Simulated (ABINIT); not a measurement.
Input of an ABINIT 10.8.3 (patched build) run:

Contents of run.abi:

```
pp_dirpath "./"
pseudos "Rh.GGA_PBE-JTH.xml, Nb.GGA_PBE-JTH.xml"

acell 3*1.0 Angstrom
rprim
     2.8420000000     0.0000000000     0.0000000000
     0.0000000000     2.8420000000     0.0000000000
     0.0000000000     0.0000000000     3.8090000000
ntypat 2
znucl 45 41
natom 2
typat 1 2
xred
     0.5000000000     0.5000000000     0.5000000000
     0.0000000000     0.0000000000     0.0000000000

ecut 517.016339 eV
pawecutdg 38.0

kptopt 1
ngkpt 9 9 7
nshiftk 1
shiftk 0.0 0.0 0.0

ixc 7

nband 19
occopt 3
tsmear 0.00183747

nstep 100
tolvrs 1.0e-9

iomode 3
prtwf 0
prteig 0
prtebands 0
enunit 1
prtden 1
prtvha 1
prtvclmb 1
prtpot 1
```

Potentials or basis: JTH PAW PBE v2.0.

Run with:

```console
$ abinit run.abi > log 2>&1
```

Estimate the band gap on the k mesh.

none (metal or under the smearing width).

What does it give for the pressure?

-5.9 GPa.

Stress tensor (GPa, compression positive):
```
-7.10  0.00  0.00
 0.00 -7.10  0.00
 0.00  0.00 -3.60
```

Caveat: the PAW data sets were made with another functional, which shifts forces and pressure a little.

The LDA single point behind this (2 atoms in its input) took 35 s of wall time on one thread of Arm Neoverse V1. The host was shared, so the time is rough.
